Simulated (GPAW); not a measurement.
# MoPt (P-6m2) in GPAW: convergence with smearing width (eV)

Aim: find how far smearing width (eV) must go before the results for MoPt settle, at r2SCAN. This setting moves, with any that are tied to it; all else stays.

Everything below comes from runs of GPAW 26.7.0. Logs are shortened: lines on timing, memory, paths and dates and some standing lists are left out, and cuts for length are marked. The log counts tension as positive stress, the text compression.

## (1) The crystal as given

Symmetry: P-6m2, No. 187, hexagonal system. The conventional cell has a = 2.821 Å, b = 2.821 Å, c = 4.527 Å, α = 90.00°, β = 90.00°, γ = 120.00°. Around Pt (site symmetry -6m2) lie 6 Mo at 2.79 Å and 6 Pt at 2.82 Å. Mo (site symmetry -6m2) is surrounded by 6 Pt at 2.79 Å and 6 Mo at 2.82 Å.

The cell comes from a database or a generator and needn't be the stable form of this composition.

## (2) With smearing width (eV) 0.5

File run.py:

```python
from ase.dft.bandgap import bandgap
from ase.io import read, write
from ase.units import GPa
from gpaw import GPAW, PW

atoms = read('POSCAR')

calc = GPAW(mode=PW(600),
            xc='MGGA_X_R2SCAN+MGGA_C_R2SCAN',
            kpts={'size': (8, 8, 5), 'gamma': True},
            occupations={'name': 'marzari-vanderbilt', 'width': 0.5},
            nbands=28,
            convergence={'density': 1e-05, 'energy': 1e-05},
            maxiter=100,
            txt='gpaw.txt')
atoms.calc = calc
energy = atoms.get_potential_energy()
forces = atoms.get_forces()
stress = atoms.get_stress()
calc.write('gs.gpw')
write('result.traj', atoms)
print(f'Energy: {energy:.6f} eV')
print('Forces (eV/A):')
print(forces.round(4))
print('Stress (GPa):', (stress / GPa).round(3))
print('Fermi level:', round(calc.get_fermi_level(), 4), 'eV')
print(f'Gap: {bandgap(calc)[0]:.4f} eV, direct: {bandgap(calc, direct=True)[0]:.4f} eV')
```

File POSCAR:

```
MoPt
1.0
    2.8214747274      0.0000000000      0.0000000000
   -1.4107373637      2.4434687900      0.0000000000
    0.0000000000      0.0000000000      4.5270880000
Pt Mo
1 1
Direct
    0.3333333333      0.6666666667      0.5000000000
    0.6666666667      0.3333333333      0.0000000000
```

Potentials or basis: GPAW PAW data sets (gpaw-data 1.2.1), pw.

Launch:

```sh
$ OMP_NUM_THREADS=1 python run.py
```

gpaw.txt:

```text
__  _  _
 | _ |_)|_||  |
 |__||  | ||/\| - 26.7.0

Input parameters:
  mode=PW(ecut=600.0),
  convergence={'density': 1e-05, 'energy': 1e-05},
  kpts=MonkhorstPack(size=(8, 8, 5), gamma=True),
  maxiter=100,
  nbands=28,
  occupations=Occupations(name='marzari-vanderbilt', width=0.5),
  xc=XC(name='MGGA_X_R2SCAN+MGGA_C_R2SCAN')

Diagonalizing LCAO Hamiltonian
Converting LCAO to pw mode

        Pt

          Mo

Atoms  # Å, Bohr magnetons
|   | symbol |         x |        y |        z |    initial magnetic moments |
|---|--------|-----------|----------|----------|-----------------------------|
| 0 |     Pt | -0.000000 | 1.628979 | 2.263544 | ( 0.0000,  0.0000,  0.0000) |
| 1 |     Mo |  1.410737 | 0.814490 | 0.000000 | ( 0.0000,  0.0000,  0.0000) |

Unit cell  # Å
| periodic |         x |        y |        z |  lengths |     angles |
|----------|-----------|----------|----------|----------|------------|
|      yes |  2.821475 | 0.000000 | 0.000000 | 2.821475 |  90.000000 |
|      yes | -1.410737 | 2.443469 | 0.000000 | 2.821475 |  90.000000 |
|      yes |  0.000000 | 0.000000 | 4.527088 | 4.527088 | 120.000000 |

Number of symmetries: 12
Symmetry operations  # r_c * U_cc + t_c -> r_c
|    | kind |            matrix            |
|----|------|------------------------------|
|  0 |  σ   |  1, 1, 0,  0,-1, 0,  0, 0, 1 |
|  1 |  C2  |  1, 1, 0,  0,-1, 0,  0, 0,-1 |
|  2 |  E   |  1, 0, 0,  0, 1, 0,  0, 0, 1 |
|  3 |  σ   |  1, 0, 0,  0, 1, 0,  0, 0,-1 |
|  4 |  C3  |  0, 1, 0, -1,-1, 0,  0, 0, 1 |
|  5 |  S3  |  0, 1, 0, -1,-1, 0,  0, 0,-1 |
|  6 |  σ   |  0,-1, 0, -1, 0, 0,  0, 0, 1 |
|  7 |  C2  |  0,-1, 0, -1, 0, 0,  0, 0,-1 |
|  8 |  σ   | -1, 0, 0,  1, 1, 0,  0, 0, 1 |
|  9 |  C2  | -1, 0, 0,  1, 1, 0,  0, 0,-1 |
| 10 |  C3  | -1,-1, 0,  1, 0, 0,  0, 0, 1 |
| 11 |  S3  | -1,-1, 0,  1, 0, 0,  0, 0,-1 |

BZ-sampling:
  Number of BZ points: 320
  Number of IBZ points: 30

  Monkhorst-Pack size: [8, 8, 5]
  Monkhorst-Pack shift: [0.0625, 0.0625, 0.0]

K-points  # in reciprocal-cell coordinates
|     |                                coordinates |     weight |
|-----|--------------------------------------------|------------|
|   0 | (  0.00000000,   0.00000000,   0.00000000) | 0.00312500 |
|   1 | (  0.00000000,   0.00000000,   0.20000000) | 0.00625000 |
|   2 | (  0.00000000,   0.00000000,   0.40000000) | 0.00625000 |
|   3 | (  0.12500000,   0.00000000,   0.00000000) | 0.01875000 |
|   4 | (  0.12500000,   0.00000000,   0.20000000) | 0.03750000 |
|   5 | (  0.12500000,   0.00000000,   0.40000000) | 0.03750000 |
|   6 | (  0.25000000,  -0.12500000,   0.00000000) | 0.01875000 |
|   7 | (  0.25000000,  -0.12500000,   0.20000000) | 0.03750000 |
|   8 | (  0.25000000,  -0.12500000,   0.40000000) | 0.03750000 |
|   9 | (  0.25000000,   0.00000000,   0.00000000) | 0.01875000 |
| ... |                                            |            |
|  29 | (  0.50000000,   0.50000000,   0.40000000) | 0.01875000 |

Plane wave coefficients: 1087
Cutoff: 600.0 eV

Spin-components: 1 (collinear spins)
Bands:           28
Projectors:      12
Spin-degeneracy: 2
Datatype:        complex128

Parallelization:
  kpt:    1
  domain: 1
  band:   1

Density:
  Valence electrons: 30.0
  Components: 1
  Grid points: [16 16 27]
  Charge: 0.0  # |e|

Potential:
  Grid points: [16 16 27]

species:
  Pt:
    name:    Platinum
    Z:       78.0
    valence: 16
    core:    62
    charge:  0.0  # [|e|]
    compensation charges:
      type: gauss
      rc: 0.41  # [Å]
      lmax: 2
    cutoffs:
      filter: 2.26  # [Å]
      core: 2.26  # [Å]
    projectors
    | kind |    occ | energy [eV] | rcut [Å] |
    |------|--------|-------------|----------|
    |   6s |  1.000 |      -5.628 |    1.307 |
    |   5p |  6.000 |     -56.051 |    1.371 |
    |   6p |  0.000 |      -0.845 |    1.371 |
    |   5d |  9.000 |      -6.153 |    1.307 |
    |    s |        |      21.583 |    1.307 |
    |    d |        |      21.058 |    1.307 |

    Using partial waves for Pt as LCAO basis

  Mo:
    name:    Molybdenum
    Z:       42.0
    valence: 14
    core:    28
    charge:  0.0  # [|e|]
    compensation charges:
      type: gauss
      rc: 0.38  # [Å]
      lmax: 2
    cutoffs:
      filter: 2.16  # [Å]
      core: 1.42  # [Å]
    projectors
    | kind |    occ | energy [eV] | rcut [Å] |
    |------|--------|-------------|----------|
    |   4s |  2.000 |     -64.307 |    1.238 |
    |   5s |  1.000 |      -4.084 |    1.238 |
    |   4p |  6.000 |     -38.491 |    1.296 |
    |   5p |  0.000 |      -1.044 |    1.296 |
    |   4d |  5.000 |      -3.754 |    1.296 |
    |    d |        |      23.458 |    1.296 |

    Using partial waves for Mo as LCAO basis

Reference energy: -610509.435399  # eV

eigensolver:
  PPCG
  Converge bands: occupied
  niter=2

density mixing:
  MSR1-Mixer
  Pratt-step length: 0.05
  Maximum mixing coefficient: 0.75
  Old densities: 10
  SVD Regularization: 0.005
  Good broyden scale: 1.0
  Trust region scale: 1.0
  Backstep threshold: 4.0
  History deletion threshold: 6.0
  Fourier metric: weight=20.0, sigma=0.015

occupation numbers:
  Marzari-Vanderbilt:
    width: 0.5000  # eV

poisson solver:
  ecut: 4800.0  # eV

xc functional:
  name: MGGA_X_R2SCAN+MGGA_C_R2SCAN with 2 nearest neighbor stencil

convergence criteria:
- Maximum integral of absolute [dens]ity change: 1e-05 electrons / valence electron
- Maximum [total energy] change in last 3 cyles: 1e-05 eV / valence electron
- Maximum integral of absolute [eigenst]ate change: 4e-08 eV^2 / valence electron
maximum number of iterations: 100

SCF iterations
|iter     | |      energy | eigst |  dens |
|---------|-|-------------|-------|-------|
|iter:   1| |  -54.100158 | +0.35 |       |
|iter:   2| |  -45.849474 | -1.43 | -1.04 |
|iter:   3| |  -45.592591 | -2.11 | -1.16 |
|iter:   4| |  -45.269435 | -2.21 | -1.28 |
|iter:   5| |  -45.190612 | -2.29 | -1.57 |
|iter:   6| |  -45.200761 | -3.24 | -2.17 |
|iter:   7| |  -45.203903 | -3.47 | -2.46 |
|iter:   8| |  -45.203713 | -5.39 | -3.06 |
|iter:   9| |  -45.203726c| -6.47 | -3.85 |
|iter:  10| |  -45.203725c| -7.34 | -4.07 |
|iter:  11| |  -45.203725c| -7.64c| -5.03c|

Converged in 11 steps
Energy contributions relative to reference atoms: (reference = -610509.435399)

Energy contributions:
  Kinetic:         -23.819239
  Coulomb:          15.781869
  Zero:             -0.795261
  External:          0.000000
  Xc:              -36.362623
  Entropy:          -0.008472
  Spinorbit:         0.000000
  ----------------------------
  Free energy:     -45.203725
  Extrapolated:    -45.203725

dipole moment: (0.097937, -0.056543, -16.953572)  # |e|*Ang

Fermi level: 12.651
Eigenvalues  # (at kpt = [0.000, 0.000, 0.000])
| band index |      eig [eV] | occ [0-2] |
|------------|---------------|-----------|
|          0 |       -50.552 |     2.000 |
|        ... |               |           |
|          8 |         6.044 |     2.000 |
|          9 |         8.691 |     2.000 |
|         10 |         8.692 |     2.000 |
|         11 |        10.060 |     2.000 |
|         12 |        10.098 |     2.000 |
|         13 |        10.098 |     2.000 |
[... 8 lines left out ...]
|         22 |        30.510 |     0.000 |
|         23 |        34.187 |     0.000 |
|        ... |               |           |
|         27 |        36.314 |     0.000 |

No gap
No difference between direct/indirect transitions

Forces  # eV/Ang
|        x |       y |       z |
|----------|---------|---------|
|  0.00000 | 0.00000 | 0.00000 |  # Pt   0
| -0.00000 | 0.00000 | 0.00000 |  # Mo   1

Stress tensor  # eV/Ang^3
|        x |        y |        z |
|----------|----------|----------|
| 0.041280 | 0.000000 | 0.000000 |
| 0.000000 | 0.041280 | 0.000000 |
| 0.000000 | 0.000000 | 0.017742 |

# Writing to gs.gpw (mode='')
```

stdout:

```text
Energy: -45.203725 eV
Forces (eV/A):
[[ 0.  0.  0.]
 [-0.  0.  0.]]
Stress (GPa): [6.614 6.614 2.843 0.    0.    0.   ]
Fermi level: 12.651 eV
Gap: 0.0000 eV, direct: 0.0000 eV
```

Wall time 39 s (1 thread of Arm Neoverse V2, shared host); peak memory 0.35 GiB.

Results:

- Free energy: -45.2037 eV
- Pressure: -5.4 GPa
- Band gap on the k mesh: none (metal or under the smearing width)

## (3) With smearing width (eV) 0.3

run.py, as its differences from that of step 2:

```diff
@@ -10,3 +10,3 @@
             kpts={'size': (8, 8, 5), 'gamma': True},
-            occupations={'name': 'marzari-vanderbilt', 'width': 0.5},
+            occupations={'name': 'marzari-vanderbilt', 'width': 0.3},
             nbands=28,
```

POSCAR is that of step 2.

Potentials or basis: GPAW PAW data sets (gpaw-data 1.2.1), pw.

Launch:

```sh
$ OMP_NUM_THREADS=1 python run.py
```

Wall time 38 s (1 thread of Arm Neoverse V2, shared host); peak memory 0.35 GiB.

What came out:

```yaml
Free_energy: -45.1949 eV
Pressure: -5.3 GPa
Band_gap_on_the_k_mesh: none (metal or under the smearing width)
```

## (4) With smearing width (eV) 0.2

run.py, as its differences from that of step 3:

```diff
@@ -10,3 +10,3 @@
             kpts={'size': (8, 8, 5), 'gamma': True},
-            occupations={'name': 'marzari-vanderbilt', 'width': 0.3},
+            occupations={'name': 'marzari-vanderbilt', 'width': 0.2},
             nbands=28,
```

POSCAR is that of step 3.

Launch:

```sh
$ OMP_NUM_THREADS=1 python run.py
```

Run time: 38 s. Hardware: 1 thread of Arm Neoverse V2, shared host; peak memory 0.35 GiB.

Results (log left out):

| Property | Result |
| --- | --- |
| Free energy | -45.1877 eV |
| Pressure | -5.3 GPa |
| Band gap on the k mesh | none (metal or under the smearing width) |

## (5) With smearing width (eV) 0.15

run.py, as its differences from that of step 4:

```diff
@@ -10,3 +10,3 @@
             kpts={'size': (8, 8, 5), 'gamma': True},
-            occupations={'name': 'marzari-vanderbilt', 'width': 0.2},
+            occupations={'name': 'marzari-vanderbilt', 'width': 0.15},
             nbands=28,
```

POSCAR is that of step 4.

Launch:

```sh
$ OMP_NUM_THREADS=1 python run.py
```

It took 38 s on 1 thread of Arm Neoverse V2, shared host; peak memory 0.35 GiB.

The run converged. Its results:

```
Free energy            : -45.1845 eV
Pressure               : -5.3 GPa
Band gap on the k mesh : none (metal or under the smearing width)
```

## (6) With smearing width (eV) 0.1

run.py, as its differences from that of step 5:

```diff
@@ -10,3 +10,3 @@
             kpts={'size': (8, 8, 5), 'gamma': True},
-            occupations={'name': 'marzari-vanderbilt', 'width': 0.15},
+            occupations={'name': 'marzari-vanderbilt', 'width': 0.1},
             nbands=28,
```

POSCAR is that of step 5.

Potentials or basis: GPAW PAW data sets (gpaw-data 1.2.1), pw.

Launch:

```sh
$ OMP_NUM_THREADS=1 python run.py
```

Wall time 38 s (1 thread of Arm Neoverse V2, shared host); peak memory 0.35 GiB.

The run converged. Its results:

* Free energy: -45.1823 eV
* Pressure: -5.4 GPa
* Band gap on the k mesh: none (metal or under the smearing width)

## (7) With smearing width (eV) 0.05

run.py, as its differences from that of step 6:

```diff
@@ -10,3 +10,3 @@
             kpts={'size': (8, 8, 5), 'gamma': True},
-            occupations={'name': 'marzari-vanderbilt', 'width': 0.1},
+            occupations={'name': 'marzari-vanderbilt', 'width': 0.05},
             nbands=28,
```

POSCAR is that of step 6.

Launch:

```sh
$ OMP_NUM_THREADS=1 python run.py
```

It took 41 s on 1 thread of Arm Neoverse V2, shared host; peak memory 0.35 GiB.

Results (log left out):

```yaml
Free_energy: -45.1813 eV
Pressure: -5.5 GPa
Band_gap_on_the_k_mesh: none (metal or under the smearing width)
```

## (8) With smearing width (eV) 0.025

run.py, as its differences from that of step 7:

```diff
@@ -10,3 +10,3 @@
             kpts={'size': (8, 8, 5), 'gamma': True},
-            occupations={'name': 'marzari-vanderbilt', 'width': 0.05},
+            occupations={'name': 'marzari-vanderbilt', 'width': 0.025},
             nbands=28,
```

POSCAR is that of step 7.

Launch:

```sh
$ OMP_NUM_THREADS=1 python run.py
```

It took 40 s on 1 thread of Arm Neoverse V2, shared host; peak memory 0.35 GiB.

It converged, with:

- Free energy: -45.1813 eV
- Pressure: -5.5 GPa
- Band gap on the k mesh: none (metal or under the smearing width)

## (9) With smearing width (eV) 0.01

run.py, as its differences from that of step 8:

```diff
@@ -10,3 +10,3 @@
             kpts={'size': (8, 8, 5), 'gamma': True},
-            occupations={'name': 'marzari-vanderbilt', 'width': 0.025},
+            occupations={'name': 'marzari-vanderbilt', 'width': 0.01},
             nbands=28,
```

POSCAR is that of step 8.

Potentials or basis: GPAW PAW data sets (gpaw-data 1.2.1), pw.

Launch:

```sh
$ OMP_NUM_THREADS=1 python run.py
```

It took 43 s on 1 thread of Arm Neoverse V2, shared host; peak memory 0.35 GiB.

The run converged. Its results:

| Item | Value |
| --- | --- |
| Free energy | -45.1810 eV |
| Pressure | -5.4 GPa |
| Band gap on the k mesh | none (metal or under the smearing width) |

## (10) Result

```tsv
smearing width (eV)	energy less the tightest run, at zero smearing (meV/atom)	pressure (GPa)	SCF cycles	CPU time (s)	peak memory (GiB)
0.5	-11.39	-5.36	11	39	0.35
0.3	-6.96	-5.29	12	38	0.35
0.2	-3.38	-5.31	12	38	0.35
0.15	-1.77	-5.34	12	38	0.35
0.1	-0.69	-5.39	12	38	0.35
0.05	-0.20	-5.46	13	41	0.35
0.025	-0.16	-5.45	13	40	0.35
0.01	0.00	-5.43	14	43	0.35
```

Against the tightest run, the energy stays within 1 meV/atom from 0.1 on; the pressure stays within 0.1 GPa from 0.15 on. Narrower smearing needs a denser k mesh, so at a fixed mesh the narrowest width isn't the most accurate. The tightest run that finished is the yardstick and may itself not be fully converged.

Caveats: this smearing can pin the Fermi level at a band edge; the PAW data sets were made with another functional, which shifts forces and pressure a little.
